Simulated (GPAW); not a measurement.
# SnSe2 (P-3m1) in GPAW: settings compared, part 2 of 2

GPAW 26.7.0. Earlier steps stand in the parts before.

## (3) Equation of state, vdW-DF2

File run.py:

```python
from ase.eos import EquationOfState
from ase.io import Trajectory, read
from ase.units import GPa
from gpaw import GPAW, PW

atoms = read('SnSe2.cif')

traj = Trajectory('eos.traj', 'w')
volumes, energies = [], []
for x in [0.94, 0.96, 0.98, 1.0, 1.02, 1.04, 1.06]:
    a = atoms.copy()
    a.set_cell(atoms.cell * x**(1 / 3), scale_atoms=True)
    calc = GPAW(mode=PW(600),
                xc={'name': 'vdW-DF2', 'backend': 'libvdwxc'},
                kpts={'size': (6, 6, 3), 'gamma': True},
                occupations={'name': 'fermi-dirac', 'width': 0.05},
                nbands=24,
                convergence={'density': 1e-05, 'energy': 1e-05},
                maxiter=150,
                txt=f'eos-{x:.2f}.txt')
    a.calc = calc
    energies.append(a.get_potential_energy(force_consistent=True))
    volumes.append(a.get_volume())
    calc.write(f'eos-{x:.2f}.gpw')
    traj.write(a)
    print(f'{x:.2f} {volumes[-1]:10.4f} A^3 {energies[-1]:14.6f} eV', flush=True)

v0, e0, B = EquationOfState(volumes, energies, eos='birchmurnaghan').fit()
print(f'V0 = {v0:.4f} A^3, E0 = {e0:.6f} eV, B0 = {B / GPa:.2f} GPa')
```

File SnSe2.cif:

```cif
data_SnSe2
_cell_length_a 3.81100000
_cell_length_b 3.81100000
_cell_length_c 6.13600000
_cell_angle_alpha 90.00000000
_cell_angle_beta 90.00000000
_cell_angle_gamma 120.00000000
_space_group_name_H-M_alt 'P-3m1'
_space_group_name_Hall '-P 3 2"'
_space_group_IT_number 164
loop_
_space_group_symop_operation_xyz
'x,y,z'
'-x,-y,-z'
'-y,x-y,z'
'y,-x+y,-z'
'-x+y,-x,z'
'x-y,x,-z'
'y,x,-z'
'-y,-x,z'
'x-y,-y,-z'
'-x+y,y,z'
'-x,-x+y,-z'
'x,x-y,z'
loop_
_atom_site_label
_atom_site_type_symbol
_atom_site_symmetry_multiplicity
_atom_site_Wyckoff_symbol
_atom_site_fract_x
_atom_site_fract_y
_atom_site_fract_z
_atom_site_occupancy
Sn1 Sn 1 a 0.0000000000 0.0000000000 0.0000000000 1
Se1 Se 2 d 0.6666666667 0.3333333333 0.7510000000 1
```

Potentials or basis: GPAW PAW data sets (gpaw-data 1.2.1), pw.

Started as:

```
$ OMP_NUM_THREADS=1 python run.py
```

What it wrote:

```text
__  _  _
 | _ |_)|_||  |
 |__||  | ||/\| - 26.7.0

Input parameters:
  mode=PW(ecut=600.0),
  convergence={'density': 1e-05, 'energy': 1e-05},
  kpts=MonkhorstPack(size=(6, 6, 3), gamma=True),
  maxiter=150,
  nbands=24,
  occupations=Occupations(name='fermi-dirac', width=0.05),
  xc=XC(name='vdW-DF2', backend='libvdwxc')

Diagonalizing LCAO Hamiltonian
Converting LCAO to pw mode

            Se

        Se

       Sn

Atoms  # Å, Bohr magnetons
|   | symbol |         x |        y |        z |    initial magnetic moments |
|---|--------|-----------|----------|----------|-----------------------------|
| 0 |     Sn |  0.000000 | 0.000000 | 0.000000 | ( 0.0000,  0.0000,  0.0000) |
| 1 |     Se |  1.866601 | 1.077683 | 4.514066 | ( 0.0000,  0.0000,  0.0000) |
| 2 |     Se | -0.000000 | 2.155366 | 1.496674 | ( 0.0000,  0.0000,  0.0000) |

Unit cell  # Å
| periodic |         x |        y |        z |  lengths |     angles |
|----------|-----------|----------|----------|----------|------------|
|      yes |  3.733203 | 0.000000 | 0.000000 | 3.733203 |  90.000000 |
|      yes | -1.866601 | 3.233048 | 0.000000 | 3.733203 |  90.000000 |
|      yes |  0.000000 | 0.000000 | 6.010740 | 6.010740 | 120.000000 |

Number of symmetries: 12
Symmetry operations  # r_c * U_cc + t_c -> r_c
|    | kind |            matrix            |
|----|------|------------------------------|
|  0 |  σ   |  1, 1, 0,  0,-1, 0,  0, 0, 1 |
|  1 |  S6  |  1, 1, 0, -1, 0, 0,  0, 0,-1 |
|  2 |  E   |  1, 0, 0,  0, 1, 0,  0, 0, 1 |
|  3 |  C2  |  1, 0, 0, -1,-1, 0,  0, 0,-1 |
|  4 |  C2  |  0, 1, 0,  1, 0, 0,  0, 0,-1 |
|  5 |  C3  |  0, 1, 0, -1,-1, 0,  0, 0, 1 |
|  6 |  S6  |  0,-1, 0,  1, 1, 0,  0, 0,-1 |
|  7 |  σ   |  0,-1, 0, -1, 0, 0,  0, 0, 1 |
|  8 |  σ   | -1, 0, 0,  1, 1, 0,  0, 0, 1 |
|  9 |  i   | -1, 0, 0,  0,-1, 0,  0, 0,-1 |
| 10 |  C3  | -1,-1, 0,  1, 0, 0,  0, 0, 1 |
| 11 |  C2  | -1,-1, 0,  0, 1, 0,  0, 0,-1 |

BZ-sampling:
  Number of BZ points: 108
  Number of IBZ points: 17

  Monkhorst-Pack size: [6, 6, 3]
  Monkhorst-Pack shift: [0.08333333333333333, 0.08333333333333333, 0.0]

K-points  # in reciprocal-cell coordinates
|     |                                coordinates |     weight |
|-----|--------------------------------------------|------------|
|   0 | (  0.00000000,   0.00000000,   0.00000000) | 0.00925926 |
|   1 | (  0.00000000,   0.00000000,   0.33333333) | 0.01851852 |
|   2 | (  0.16666667,   0.00000000,  -0.33333333) | 0.05555556 |
[... 55 lines left out ...]
    |    d |        |       1.367 |    1.185 |

    Using partial waves for Sn as LCAO basis

  Se:
    name:    Selenium
    Z:       34.0
    valence: 6
    core:    28
    charge:  0.0  # [|e|]
    compensation charges:
      type: gauss
      rc: 0.27  # [Å]
      lmax: 2
    cutoffs:
      filter: 1.77  # [Å]
      core: 2.67  # [Å]
    projectors
    | kind |    occ | energy [eV] | rcut [Å] |
    |------|--------|-------------|----------|
    |   4s |  2.000 |     -17.277 |    0.847 |
    |   4p |  4.000 |      -6.512 |    1.005 |
    |    s |        |       9.935 |    0.847 |
    |    p |        |      20.699 |    1.005 |
    |    d |        |       0.000 |    0.847 |

    Using partial waves for Se as LCAO basis

Reference energy: -300217.757568  # eV

eigensolver:
  PPCG
  Converge bands: occupied
  niter=2

density mixing:
  MSR1-Mixer
  Pratt-step length: 0.05
  Maximum mixing coefficient: 0.75
  Old densities: 10
  SVD Regularization: 0.005
  Good broyden scale: 1.0
  Trust region scale: 1.0
  Backstep threshold: 4.0
  History deletion threshold: 6.0
  Fourier metric: weight=20.0, sigma=0.015

occupation numbers:
  Fermi-Dirac:
    width: 0.0500  # eV

poisson solver:
  ecut: 4800.0  # eV

xc functional:
  name: vdW-DF2 with libvdwxc
  Mode: serial
  Semilocal: GGA_X_RPW86+LDA_C_PW with 2 nearest neighbor stencil
  Local blocksize: 48 x 48 x 70
  PAW datasets: PBE

convergence criteria:
- Maximum integral of absolute [dens]ity change: 1e-05 electrons / valence electron
- Maximum [total energy] change in last 3 cyles: 1e-05 eV / valence electron
- Maximum integral of absolute [eigenst]ate change: 4e-08 eV^2 / valence electron
maximum number of iterations: 150

SCF iterations
|iter     | |      energy | eigst |  dens |
|---------|-|-------------|-------|-------|
|iter:   1| | -258.350339 | +0.03 |       |
|iter:   2| | -258.273464 | -2.03 | -1.15 |
|iter:   3| | -258.028685 | -1.58 | -1.20 |
|iter:   4| | -258.032877 | -2.86 | -1.75 |
|iter:   5| | -258.035611 | -3.91 | -2.25 |
|iter:   6| | -258.035783 | -4.19 | -2.60 |
|iter:   7| | -258.035835c| -5.56 | -3.20 |
|iter:   8| | -258.035840c| -6.59 | -3.79 |
|iter:   9| | -258.035841c| -7.74c| -4.46 |
|iter:  10| | -258.035841c| -7.78c| -5.06c|

Converged in 10 steps
Energy contributions relative to reference atoms: (reference = -300217.757568)

Energy contributions:
  Kinetic:          62.342312
  Coulomb:         -55.335661
  Zero:             -0.166504
  External:          0.000000
  Xc:             -264.875976
  Entropy:          -0.000023
  Spinorbit:         0.000000
  ----------------------------
  Free energy:    -258.035852
  Extrapolated:   -258.035841

dipole moment: (-6.201090, -10.740602, -19.968452)  # |e|*Ang

Fermi level: 6.378
Eigenvalues  # (at kpt = [0.000, 0.000, 0.000])
| band index |      eig [eV] | occ [0-2] |
|------------|---------------|-----------|
|          0 |       -15.814 |     2.000 |
|        ... |               |           |
|          5 |        -8.512 |     2.000 |
|          6 |        -6.560 |     2.000 |
|          7 |        -0.253 |     2.000 |
|          8 |         5.191 |     2.000 |
|          9 |         5.191 |     2.000 |
|         10 |         5.552 |     2.000 |
[... 8 lines left out ...]
|         19 |        15.276 |     0.000 |
|         20 |        16.080 |     0.000 |
|        ... |               |           |
|         23 |        17.005 |     0.000 |

Gap: 0.827 eV
Transition (v -> c):
  (s=0, k=0, n=12, [0.00, 0.00, 0.00]) -> (s=0, k=16, n=13, [0.50, 0.50, 0.33])
Direct/indirect transitions are different
Direct gap: 1.273 eV
Transition at: (s=0, k=0, n=12, [0.00, 0.00, 0.00])
# Writing to eos-0.94.gpw (mode='')
```

stdout:

```text
0.94    72.5474 A^3    -258.035852 eV
0.96    74.0909 A^3    -258.200560 eV
0.98    75.6345 A^3    -258.342848 eV
1.00    77.1781 A^3    -258.464881 eV
1.02    78.7216 A^3    -258.568574 eV
1.04    80.2652 A^3    -258.655933 eV
1.06    81.8087 A^3    -258.728783 eV
<dir> UserWarning: The minimum volume of your fit is not in your volumes.  You may not have a minimum in your dataset!
  warnings.warn(
V0 = 92.6462 A^3, E0 = -258.932335 eV, B0 = 39.85 GPa
```

Wall time 2.1 min (1 thread of Arm Neoverse V2, shared host); peak memory 0.37 GiB.

Results:

```yaml
Equilibrium_volume: outside the volumes run
```

Energy against volume, from the lowest point:
| volume (Å³/atom) | energy (meV/atom) |
| --- | --- |
| 24.182 | 230.98 |
| 24.697 | 176.07 |
| 25.212 | 128.64 |
| 25.726 | 87.97 |
| 26.241 | 53.40 |
| 26.755 | 24.28 |
| 27.270 | 0.00 |

Caveat: the PAW data sets were made with another functional, which shifts forces and pressure a little.
